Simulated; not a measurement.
**YOF: moving O off its site**

YOF, R-3m, a = 3.820 Å, c = 19.107 Å. The structure is a Materials Project entry; whether it is the stable form wasn't checked. The program: PBE, PAW, 420 eV, Γ-centred 6×6×8 mesh on 6 atoms, Gaussian smearing 0.05 eV; no spin polarisation.

```
Y O F
1.0
     3.29839   -1.90978   -0.25425
     3.29839    1.90978   -0.25425
    -1.70861    0.00000    6.51969
Y O F
2 2 2
Cartesian
  3.6798 0.0000 4.6832
  1.2084 0.0000 1.3279
  -0.6751 0.0000 5.5803
  5.5633 0.0000 0.4309
  1.3986 0.0000 3.7902
  3.4895 0.0000 2.2210
```

Atom 3 (O) moves by x along the unit vector (0.707, -0.707, 0.000), with its periodic images; all else is held. y is the free energy of the cell over the start, F the force along the path summed over the moved atoms.

```
 x (Å) y (meV) F (eV/Å)
-0.300    390.1      2.57
-0.240    251.2      2.06
-0.180    142.5      1.56
-0.120     64.1      1.05
-0.060     16.3      0.54
 0.000      0.0      0.00
 0.120     69.9     -1.20
 0.180        ?         ?
 0.240    299.5     -2.69
 0.300    487.4     -3.60
```

**Question.** Fit y = c2 x² + c3 x³ + c4 x⁴ to the energies of the other rows, give the force constant, and predict energy and force of the missing row.

**Answer.** Least squares on the rows shown. y = 4617.9 x² + 1789.1 x³ + 2853.1 x⁴. The force constant is 2 c2 = 9.24 eV/Å² (for all images moving together, not for a lone atom). The force −dy/dx at the missing row is -1.90 eV/Å (computed -1.90). At x = 0.180 the fit asked for gives 163.0 meV. The run gave 162.4 meV, so the fit is 0.6 meV too high, within twice the rms miss on the fitted rows (0.4 meV).

Cost: 10 runs of about 2.3 core-minutes in all, on Intel Xeon 6975P-C (Granite Rapids) (shared hosts).